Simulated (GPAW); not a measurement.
The system is WS2 (Tungstenite).

```
W S
1.0
     3.18000    0.00000    0.00000
    -1.59000    2.75396    0.00000
     0.00000    0.00000   12.50000
W S
2 4
Cartesian
  1.5900 0.9180 9.3750
  0.0000 1.8360 3.1250
  1.5900 0.9180 4.6875
  0.0000 1.8360 10.9375
  1.5900 0.9180 1.5625
  0.0000 1.8360 7.8125
```

| Item | Value |
| --- | --- |
| Program | GPAW 26.7.0 |
| Task | relaxation of cell and atoms |
| Functional | PBE |
| Dispersion | D3(BJ)+ATM |
| Potentials or basis | GPAW PAW data sets (gpaw-data 1.2.1) |
| Cutoff | 600 eV |
| Basis | pw |
| k mesh | 5 × 5 × 2 |
| Occupations | fermi-dirac, width 0.05 eV |
| Spin | no spin polarisation |

At the start: pressure -1.0 GPa; volume 18.24 Å³/atom.

Question: Where does the relaxation end?

Answer: Over 13 steps the energy falls by 3.3 meV/atom and the volume is 17.60 Å³/atom (-3.5 %); space group P6_3/mmc (No. 194, to 0.05 Å).

The path:
```tsv
step	energy change (eV)	largest force (eV/Å)	pressure (GPa)	volume (Å³)
1	0.0000	0.1523	-1.04	109.47
2	-0.0022	0.1161	-1.13	109.38
3	-0.0100	0.0793	-1.43	108.58
4	-0.0116	0.0834	-1.20	108.26
5	-0.0139	0.0224	-0.30	107.47
6	-0.0142	0.0130	-0.07	107.36
7	-0.0144	0.0417	0.08	107.29
8	-0.0150	0.0738	0.24	107.16
9	-0.0160	0.1129	0.45	106.82
10	-0.0176	0.1270	0.56	106.22
11	-0.0189	0.0849	0.40	105.69
12	-0.0195	0.0247	0.12	105.56
13	-0.0195	0.0008	0.00	105.62
```

Final structure:
```
W S
1.0
     3.15810    0.00000    0.00000
    -1.57905    2.73499    0.00000
     0.00000    0.00000   12.22830
W S
2 4
Direct
  0.66667 0.33333 0.75000
  0.33333 0.66667 0.25000
  0.66667 0.33333 0.37881
  0.33333 0.66667 0.87881
  0.66667 0.33333 0.12119
  0.33333 0.66667 0.62119
```

Caveat: the k mesh is coarse (spacing up to 0.46 Å⁻¹), so the values aren't converged; the real-space grid changes only in steps as the cell moves.

Cost: the GPAW run behind this (6 atoms in its input) took 7.5 min of wall time on one thread of Arm Neoverse V1. The host was shared with other jobs, which can slow a run.
